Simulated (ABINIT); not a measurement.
TaC, 2 atoms in the cell. Symmetry: Fm-3m, No. 225, cubic system. The conventional cell has a = 4.446 Å, b = 4.446 Å, c = 4.446 Å, α = 90.00°, β = 90.00°, γ = 90.00°. Ta (site symmetry m-3m) is surrounded by 6 C at 2.22 Å. C (site symmetry m-3m) is surrounded by 6 Ta at 2.22 Å. 

* Program: ABINIT 10.8.3 (patched build)
* Task: single point
* Functional: PBE
* Potentials or basis: PseudoDojo NC SR PBE v0.4.1 standard
* Cutoff: 844 eV
* k mesh: 8 × 8 × 8
* Occupations: fermi-dirac, width 0.05 eV
* Spin: no spin polarisation

Potentials or basis: PseudoDojo NC SR PBE v0.4.1 standard.

Launch:

```sh
$ mpirun --bind-to none -np 4 abinit run.abi > log 2>&1
```

Hardware: 4 MPI ranks on Intel(R) Xeon(R) Platinum 8488C (Sapphire Rapids) (shared host).

Problem. How long does it take, and how much memory?

Solution. Run time: 5 s on 4 MPI ranks on Intel(R) Xeon(R) Platinum 8488C (Sapphire Rapids), on a shared host, peak memory 0.28 GiB a rank. Counts: scf iterations 10, mpi ranks 4, k points 29, bands 13, plane waves 1243.
